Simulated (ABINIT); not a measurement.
# Mg2Ge (Fm-3m) in ABINIT: equation of state with PBEsol

Aim: the equation of state of Mg2Ge with PBEsol.

All numbers are computed with ABINIT 10.8.3 (patched build); they aren't measurements. Logs are shortened: lines on timing, memory, paths and dates and some standing lists are left out, and cuts for length are marked. The log counts tension as positive stress, the text compression.

### Step 1. The crystal as given

It takes space group Fm-3m (No. 225, cubic). Conventional cell: a = 6.378 Å, b = 6.378 Å, c = 6.378 Å, α = 90.00°, β = 90.00°, γ = 90.00°. Ge (site symmetry m-3m) is surrounded by 8 Mg at 2.76 Å. Mg (site symmetry -43m) has 4 Ge at 2.76 Å as nearest neighbours.

### Step 2. Equation of state, PBEsol

The input, run.abi:

```
ndtset 7
getwfk -1
scalecart1 3*0.9795861087
scalecart2 3*0.9864848297
scalecart3 3*0.9932883884
scalecart4 3*1.0000000000
scalecart5 3*1.0066227096
scalecart6 3*1.0131594038
scalecart7 3*1.0196128224

pp_dirpath "./"
pseudos "Ge.GGA_PBE-JTH.xml, Mg.GGA_PBE-JTH.xml"

acell 4.5099270504 4.5099270504 4.5099270504 Angstrom
rprim
     0.0000000000     0.7071067812     0.7071067812
     0.7071067812     0.0000000000     0.7071067812
     0.7071067812     0.7071067812     0.0000000000
ntypat 2
znucl 32 12
natom 3
typat 1 2 2
xred
     0.0000000000     0.0000000000     0.0000000000
     0.7500000000     0.7500000000     0.7500000000
     0.2500000000     0.2500000000     0.2500000000

ecut 22.0
pawecutdg 44.0
pawxcdev 0

kptopt 1
ngkpt 7 7 7
nshiftk 1
shiftk 0.0 0.0 0.0

ixc -116133

nband 21
occopt 3
tsmear 0.05 eV

nstep 100
tolvrs 1.0e-9

iomode 3
prtwf 1
prtden 0
prteig 0
prtebands 0
enunit 1
```

Potentials or basis: JTH PAW PBE v2.0.

Launch:

```console
> abinit run.abi > log 2>&1
```

run.abo:

```text
.Version 10.8.3 of ABINIT
 DATASET    1 : space group Fm -3 m (#225); Bravais cF (face-center cubic)
================================================================================
 Values of the parameters that define the memory need for DATASET  1.
     intxc =       0    ionmov =       0      iscf =      17    lmnmax =      18
     lnmax =       6     mgfft =      36  mpssoang =       3    mqgrid =    3001
     natom =       3  nloc_mem =       2    nspden =       1   nspinor =       1
    nsppol =       1      nsym =      48    n1xccc =       1    ntypat =       2
    occopt =       3   xclevel =       2
       mpw =        2048          nfft =       46656          nkpt =          20
 PAW method is used; the additional fine FFT grid is defined by:
   mgfftf=        50    nfftf =    125000
================================================================================
================================================================================
[... 71 lines left out ...]
 DATASET    7 : space group Fm -3 m (#225); Bravais cF (face-center cubic)
================================================================================
 Values of the parameters that define the memory need for DATASET  7.
     intxc =       0    ionmov =       0      iscf =      17    lmnmax =      18
     lnmax =       6     mgfft =      40  mpssoang =       3    mqgrid =    3001
     natom =       3  nloc_mem =       2    nspden =       1   nspinor =       1
    nsppol =       1      nsym =      48    n1xccc =       1    ntypat =       2
    occopt =       3   xclevel =       2
       mpw =        2301          nfft =       64000          nkpt =          20
 PAW method is used; the additional fine FFT grid is defined by:
   mgfftf=        54    nfftf =    157464
================================================================================
================================================================================

--------------------------------------------------------------------------------
------------- Echo of variables that govern the present computation ------------
--------------------------------------------------------------------------------
 -outvars: echo values of preprocessed input variables --------
            acell      8.5225269731E+00  8.5225269731E+00  8.5225269731E+00 Bohr
              amu      7.26100000E+01  2.43050000E+01
             ecut      2.20000000E+01 Hartree
           enunit           1
           getwfk          -1
              ixc     -116133
           jdtset        1    2    3    4    5    6    7
         kptrlatt        7    0    0      0    7    0      0    0    7
          kptrlen1     5.84398432E+01
          kptrlen2     5.88514050E+01
          kptrlen3     5.92572896E+01
          kptrlen4     5.96576888E+01
          kptrlen5     6.00527844E+01
          kptrlen6     6.04427484E+01
          kptrlen7     6.08277445E+01
            natom           3
            nband          21
           ndtset           7
            ngfft1         36      36      36
            ngfft2         36      36      36
            ngfft3         36      36      36
            ngfft4         36      36      36
            ngfft5         40      40      40
            ngfft6         40      40      40
            ngfft7         40      40      40
          ngfftdg1         50      50      50
          ngfftdg2         54      54      54
          ngfftdg3         54      54      54
          ngfftdg4         54      54      54
          ngfftdg5         54      54      54
          ngfftdg6         54      54      54
          ngfftdg7         54      54      54
             nkpt          20
            nstep         100
             nsym          48
           ntypat           2
           occopt           3
        pawecutdg      4.40000000E+01 Hartree
         pawxcdev           0
           prtden           0
        prtebands           0
           prteig           0
            rprim1     0.0000000000E+00  6.9267198023E-01  6.9267198023E-01
                       6.9267198023E-01  0.0000000000E+00  6.9267198023E-01
                       6.9267198023E-01  6.9267198023E-01  0.0000000000E+00
            rprim2     0.0000000000E+00  6.9755011263E-01  6.9755011263E-01
                       6.9755011263E-01  0.0000000000E+00  6.9755011263E-01
                       6.9755011263E-01  6.9755011263E-01  0.0000000000E+00
            rprim3     0.0000000000E+00  7.0236095512E-01  7.0236095512E-01
                       7.0236095512E-01  0.0000000000E+00  7.0236095512E-01
                       7.0236095512E-01  7.0236095512E-01  0.0000000000E+00
            rprim4     0.0000000000E+00  7.0710678120E-01  7.0710678120E-01
                       7.0710678120E-01  0.0000000000E+00  7.0710678120E-01
                       7.0710678120E-01  7.0710678120E-01  0.0000000000E+00
            rprim5     0.0000000000E+00  7.1178974407E-01  7.1178974407E-01
                       7.1178974407E-01  0.0000000000E+00  7.1178974407E-01
                       7.1178974407E-01  7.1178974407E-01  0.0000000000E+00
            rprim6     0.0000000000E+00  7.1641188486E-01  7.1641188486E-01
                       7.1641188486E-01  0.0000000000E+00  7.1641188486E-01
                       7.1641188486E-01  7.1641188486E-01  0.0000000000E+00
            rprim7     0.0000000000E+00  7.2097514092E-01  7.2097514092E-01
                       7.2097514092E-01  0.0000000000E+00  7.2097514092E-01
                       7.2097514092E-01  7.2097514092E-01  0.0000000000E+00
          spgroup         225
           tolvrs      1.00000000E-09
           tsmear      1.83746611E-03 Hartree
            typat      1  2  2
           useylm           1
           xangst1     0.0000000000E+00  0.0000000000E+00  0.0000000000E+00
                       4.6858501510E+00  4.6858501510E+00  4.6858501510E+00
                       1.5619500503E+00  1.5619500503E+00  1.5619500503E+00
           xangst2     0.0000000000E+00  0.0000000000E+00  0.0000000000E+00
                       4.7188501830E+00  4.7188501830E+00  4.7188501830E+00
                       1.5729500610E+00  1.5729500610E+00  1.5729500610E+00
           xangst3     0.0000000000E+00  0.0000000000E+00  0.0000000000E+00
                       4.7513950060E+00  4.7513950060E+00  4.7513950060E+00
                       1.5837983353E+00  1.5837983353E+00  1.5837983353E+00
           xangst4     0.0000000000E+00  0.0000000000E+00  0.0000000000E+00
                       4.7835000001E+00  4.7835000001E+00  4.7835000001E+00
                       1.5945000000E+00  1.5945000000E+00  1.5945000000E+00
           xangst5     0.0000000000E+00  0.0000000000E+00  0.0000000000E+00
                       4.8151797315E+00  4.8151797315E+00  4.8151797315E+00
                       1.6050599105E+00  1.6050599105E+00  1.6050599105E+00
           xangst6     0.0000000000E+00  0.0000000000E+00  0.0000000000E+00
                       4.8464480082E+00  4.8464480082E+00  4.8464480082E+00
[... 10 lines left out ...]
            xcart3     0.0000000000E+00  0.0000000000E+00  0.0000000000E+00
                       8.9788352773E+00  8.9788352773E+00  8.9788352773E+00
                       2.9929450924E+00  2.9929450924E+00  2.9929450924E+00
            xcart4     0.0000000000E+00  0.0000000000E+00  0.0000000000E+00
                       9.0395049234E+00  9.0395049234E+00  9.0395049234E+00
                       3.0131683078E+00  3.0131683078E+00  3.0131683078E+00
            xcart5     0.0000000000E+00  0.0000000000E+00  0.0000000000E+00
                       9.0993709395E+00  9.0993709395E+00  9.0993709395E+00
                       3.0331236465E+00  3.0331236465E+00  3.0331236465E+00
            xcart6     0.0000000000E+00  0.0000000000E+00  0.0000000000E+00
                       9.1584594189E+00  9.1584594189E+00  9.1584594189E+00
                       3.0528198063E+00  3.0528198063E+00  3.0528198063E+00
            xcart7     0.0000000000E+00  0.0000000000E+00  0.0000000000E+00
                       9.2167951281E+00  9.2167951281E+00  9.2167951281E+00
                       3.0722650427E+00  3.0722650427E+00  3.0722650427E+00
             xred      0.0000000000E+00  0.0000000000E+00  0.0000000000E+00
                       7.5000000000E-01  7.5000000000E-01  7.5000000000E-01
                       2.5000000000E-01  2.5000000000E-01  2.5000000000E-01
            znucl       32.00000   12.00000

================================================================================

 chkinp: Checking input parameters for consistency, jdtset=   1.

 chkinp: Checking input parameters for consistency, jdtset=   2.
[... 36 lines left out ...]
 getcut: wavevector=  0.0000  0.0000  0.0000  ngfft=  50  50  50
         ecut(hartree)=     44.000   => boxcut(ratio)=   2.00651

--- Pseudopotential description ------------------------------------------------
- pspini: atom type   1  psp file is ./Ge.GGA_PBE-JTH.xml
 Pseudopotential format is: paw10
 basis_size (lnmax)=  6 (lmn_size= 18), orbitals=   0   0   1   1   2   2
 Spheres core radius: rc_sph= 2.30476891
 Shapefunction is SIN type: shapef(r)=[sin(pi*r/rshp)/(pi*r/rshp)]**2
 Radius for shape functions =  1.99988291
 Compensation charge density is not taken into account in XC energy/potential

- pspini: atom type   2  psp file is ./Mg.GGA_PBE-JTH.xml
 Pseudopotential format is: paw10
 basis_size (lnmax)=  4 (lmn_size=  8), orbitals=   0   0   1   1
 Spheres core radius: rc_sph= 1.90157919
 Shapefunction is SIN type: shapef(r)=[sin(pi*r/rshp)/(pi*r/rshp)]**2
 Radius for shape functions =  1.70710089
 Compensation charge density is not taken into account in XC energy/potential

   1.47774145E+03                                ecore*ucvol(ha*bohr**3)
--------------------------------------------------------------------------------

================================================================================

--- !BeginCycle
iteration_state: {dtset: 1, }
solver: {iscf: 17, nstep: 100, nline: 4, wfoptalg: 10, }
tolerances: {tolvrs: 1.00E-09, }
...
[... 731 lines left out ...]
 getcut: wavevector=  0.0000  0.0000  0.0000  ngfft=  40  40  40
         ecut(hartree)=     22.000   => boxcut(ratio)=   2.20825

 getcut : COMMENT -
  Note that boxcut > 2.2 ; recall that boxcut=Gcut(box)/Gcut(sphere) = 2
  is sufficient for exact treatment of convolution.
  Such a large boxcut is a waste : you could raise ecut
  e.g. ecut=   26.820046 Hartrees makes boxcut=2

 Fine grid specifications (used for densities):

 getcut: wavevector=  0.0000  0.0000  0.0000  ngfft=  54  54  54
         ecut(hartree)=     44.000   => boxcut(ratio)=   2.10871
--------------------------------------------------------------------------------
[... 526 lines left out ...]
-Cartesian components of stress tensor (GPa)         [Pressure= -3.2099E+00 GPa]
- sigma(1 1)=  3.20991669E+00  sigma(3 2)=  0.00000000E+00
- sigma(2 2)=  3.20991669E+00  sigma(3 1)=  0.00000000E+00
- sigma(3 3)=  3.20991669E+00  sigma(2 1)=  0.00000000E+00

== END DATASET(S) ==============================================================
================================================================================

 -outvars: echo values of variables after computation  --------
            acell      8.5225269731E+00  8.5225269731E+00  8.5225269731E+00 Bohr
           etotal1    -2.2246618199E+02
           etotal2    -2.2246695401E+02
           etotal3    -2.2246734718E+02
           etotal4    -2.2246739440E+02
           etotal5    -2.2246714211E+02
           etotal6    -2.2246661135E+02
           etotal7    -2.2246583855E+02
            fcart1     2.0192999201E-30 -1.1878234824E-31 -1.3066058306E-30
                       3.0883410542E-30 -4.7512939296E-31 -2.3756469648E-31
                      -5.1076409743E-30  5.9391174120E-31  1.5441705271E-30
            fcart2     2.3590335055E-31 -5.8975837637E-32 -5.8975837637E-32
                       5.8975837637E-32 -2.3590335055E-31  4.7180670109E-31
                      -2.9487918818E-31  2.9487918818E-31 -4.1283086346E-31
            fcart3    -4.1000316604E-31  5.8571880862E-32  4.1000316604E-31
                       8.2000633207E-31 -1.1714376172E-31 -8.2000633207E-31
                      -4.1000316604E-31  5.8571880862E-32  4.1000316604E-31
            fcart4    -1.7453630744E-31 -4.0725138403E-31  6.3996646062E-31
[... 52 lines left out ...]
           xangst3     0.0000000000E+00  0.0000000000E+00  0.0000000000E+00
                       4.7513950060E+00  4.7513950060E+00  4.7513950060E+00
                       1.5837983353E+00  1.5837983353E+00  1.5837983353E+00
           xangst4     0.0000000000E+00  0.0000000000E+00  0.0000000000E+00
                       4.7835000001E+00  4.7835000001E+00  4.7835000001E+00
                       1.5945000000E+00  1.5945000000E+00  1.5945000000E+00
           xangst5     0.0000000000E+00  0.0000000000E+00  0.0000000000E+00
                       4.8151797315E+00  4.8151797315E+00  4.8151797315E+00
                       1.6050599105E+00  1.6050599105E+00  1.6050599105E+00
           xangst6     0.0000000000E+00  0.0000000000E+00  0.0000000000E+00
                       4.8464480082E+00  4.8464480082E+00  4.8464480082E+00
                       1.6154826694E+00  1.6154826694E+00  1.6154826694E+00
           xangst7     0.0000000000E+00  0.0000000000E+00  0.0000000000E+00
                       4.8773179360E+00  4.8773179360E+00  4.8773179360E+00
                       1.6257726453E+00  1.6257726453E+00  1.6257726453E+00
             xred      0.0000000000E+00  0.0000000000E+00  0.0000000000E+00
                       7.5000000000E-01  7.5000000000E-01  7.5000000000E-01
                       2.5000000000E-01  2.5000000000E-01  2.5000000000E-01
 Calculation completed.
```

Wall time 4.4 min (1 thread of Arm Neoverse V2, shared host); peak memory 0.18 GiB.

What came out:

* Equilibrium volume: 21.47 Å³/atom
* Bulk modulus: 53 GPa
* Pressure derivative of the bulk modulus: 4.5

Energy against volume, from the lowest point:
| volume (Å³/atom) | energy (meV/atom) |
| --- | --- |
| 20.324 | 11.00 |
| 20.756 | 3.99 |
| 21.188 | 0.43 |
| 21.621 | 0.00 |
| 22.053 | 2.29 |
| 22.486 | 7.10 |
| 22.918 | 14.11 |

Caveat: pressures at fixed basis lie under the slope of the energies; the PAW data sets were made with another functional, which shifts forces and pressure a little.
